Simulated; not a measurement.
ZrO2, 12 atoms in the cell. The structure is orthorhombic, space group Pca2_1 (No. 29). The conventional cell has a = 5.260 Å, b = 5.068 Å, c = 5.077 Å, α = 90.00°, β = 90.00°, γ = 90.00°. Zr (site symmetry 1) is surrounded by 7 O at 2.05 to 2.26 Å. O (site symmetry 1) has 4 Zr at 2.11 to 2.26 Å as nearest neighbours. Around O (site symmetry 1) lie 3 Zr at 2.05 to 2.15 Å. Measurements of this composition are mostly on another form, of space group No. 14.

- Program: an electronic-structure code
- Task: single point
- Functional: PBE
- Potentials or basis: built-in PAW
- Cutoff: 420 eV (not typed: the program's choice for these potentials)
- k mesh: 4 × 4 × 4
- Occupations: fermi-dirac, width 0.05 eV
- Spin: no spin polarisation
- Hubbard terms: Zr d U = 6 eV
- Hubbard projectors: ortho-atomic (the default)
- Double counting: fll (the default)

Potentials or basis: built-in PAW.

Run with:

```console
$ dft run input.yaml --threads 4 --pin off --max-ram 11264MiB --backend cpu --events-out ev --progress --plain --runs-dir out
```

Hardware: 4 threads of Arm Neoverse V1, with other jobs on the host.

Estimate the wall time of this run.

Run time: 9.1 s on 4 threads of Arm Neoverse V1, on a shared host, peak memory 0.61 GiB. Counts: scf iterations 9, plane waves 2629, k points 27, bands 60.
